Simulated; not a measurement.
Input, command and steps of a relaxation.

```yaml
crystal:
  lattice:
    - [3.0299525574, 0.0, 0.0]
    - [0.0, 3.0299525574, 0.0]
    - [0.0, 0.0, 3.692]
  atoms:
    - { symbol: Hg, position: [0.0, 0.0, 0.0] }
    - { symbol: Pd, position: [0.5, 0.5, 0.5] }
basis:
  ecutwfc: 420
kpoints:
  mp_grid: { grid: [6, 6, 6] }
hamiltonian:
  xc: pbe
scf:
  occupations: { method: gaussian, width: 0.1 }
  lower_state_search: "off"
output:
  forces: true
  stress: true
  eigenvalues: true
relax:
  adjacent_minimum: "off"
  f_tol: 0.04
  max_steps: 70
  cell: { stress_tol: 0.4 }
```

```bash
dft run input.yaml --threads 1 --pin off --max-ram 2560MiB --backend cpu --events-out ev --progress --plain --runs-dir out
```

Method: DFT PBE, scalar-relativistic, plane waves, PAW.

Of 5 frames 5 are shown, positions in Å and forces in eV/Å; the SCF threshold varies from step to step. Steps run on the plane waves of an earlier cell, with a Pulay correction in the pressure. The basis is chosen afresh for the last frame, the zero of the energies, and at times for earlier ones too; energy and pressure step there, also at an unchanged geometry. The mark taken_back stands on steps that the optimiser undid.

```xyz
2
Lattice="3.0300 0.0000 0.0000 0.0000 3.0300 0.0000 0.0000 0.0000 3.6920" Properties=species:S:1:pos:R:3:forces:R:3 pbc="T T T" step=1 free_energy_over_end_meV_per_atom=28.25 pressure_GPa=8.55
Hg    0.0000    0.0000    0.0000    0.0000    0.0000    0.0000
Pd    1.5150    1.5150    1.8460    0.0000    0.0000    0.0000
2
Lattice="3.1770 0.0000 0.0000 0.0000 3.1770 0.0000 0.0000 0.0000 3.8691" Properties=species:S:1:pos:R:3:forces:R:3 pbc="T T T" step=2 free_energy_over_end_meV_per_atom=37.50 pressure_GPa=-7.18 taken_back
Hg    0.0000    0.0000    0.0000    0.0000    0.0000    0.0000
Pd    1.5885    1.5885    1.9345    0.0000    0.0000    0.0000
2
Lattice="3.0884 0.0000 0.0000 0.0000 3.0884 0.0000 0.0000 0.0000 3.7803" Properties=species:S:1:pos:R:3:forces:R:3 pbc="T T T" step=3 free_energy_over_end_meV_per_atom=0.74 pressure_GPa=0.18
Hg    0.0000    0.0000    0.0000    0.0000    0.0000    0.0000
Pd    1.5442    1.5442    1.8902    0.0000    0.0000    0.0000
2
Lattice="3.0807 0.0000 0.0000 0.0000 3.0807 0.0000 0.0000 0.0000 3.8052" Properties=species:S:1:pos:R:3:forces:R:3 pbc="T T T" step=4 free_energy_over_end_meV_per_atom=0.34 pressure_GPa=-0.02
Hg    0.0000    0.0000    0.0000    0.0000    0.0000    0.0000
Pd    1.5404    1.5404    1.9026    0.0000    0.0000    0.0000
2
Lattice="3.0807 0.0000 0.0000 0.0000 3.0807 0.0000 0.0000 0.0000 3.8052" Properties=species:S:1:pos:R:3:forces:R:3 pbc="T T T" step=5 free_energy_over_end_meV_per_atom=0.00 pressure_GPa=-0.05
Hg    0.0000    0.0000    0.0000    0.0000    0.0000    0.0000
Pd    1.5404    1.5404    1.9026    0.0000    0.0000    0.0000
```

Time: 12 s on 1 thread of Arm Neoverse V1, with other jobs on the host, peak memory 0.32 GiB.

The k mesh is coarse. Spin–orbit coupling is left out, which can shift energies with elements as heavy as these.